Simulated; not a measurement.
NbRu:

```
CELL_PARAMETERS angstrom
3.00000 0.00000 0.00000
0.00000 3.00000 0.00000
0.00000 0.00000 3.38000
ATOMIC_POSITIONS crystal
Ru 0.50000 0.50000 0.50000
Nb 0.00000 0.00000 0.00000
```

Base run:

| Quantity | Value |
| --- | --- |
| Program | unnamed code |
| Functional | revPBE |
| Potentials or basis | built-in PAW |
| Cutoff | 420 eV (not typed: the program's choice for these potentials) |
| k mesh | 9 × 9 × 8 |
| Occupations | fermi-dirac, width 0.05 eV |
| Spin | no spin polarisation |

Its results: band gap on the k mesh none (metal or under the smearing width); pressure 15.6 GPa.

Q: After a change of settings the same cell gave: band gap on the k mesh none (metal or under the smearing width); pressure 4.6 GPa. Which change was it?
A. functional from revPBE to BLYP
B. functional from revPBE to PBEsol
C. functional from revPBE to RPBE
D. functional from revPBE to LDA

A: B.

PBEsol binds more tightly than revPBE, so the same cell stands under less pressure.

Caveats: the PAW data sets come from PBE, with cores solved anew for the run's functional, which leaves a small shift of forces and pressure; so large a pressure means that the cell lies far from this level's equilibrium, or that cutoff or potentials fall short (some runs).

Runs at the PBE level aren't shown here.

Cost: 6 timed runs behind this (inputs of 2 atoms) took 4.6 to 9.9 s of wall time each (median 4.9 s), on 2 threads of Intel Xeon at 2.5 GHz (Skylake/Cascade Lake). For example: revPBE band structure, 4.6 s; BLYP band structure, 4.7 s; PBEsol band structure, 4.8 s; LDA band structure, 4.9 s; RPBE band structure, 5.2 s. This isn't a like-for-like benchmark. The hosts were shared, and the program was a development build.
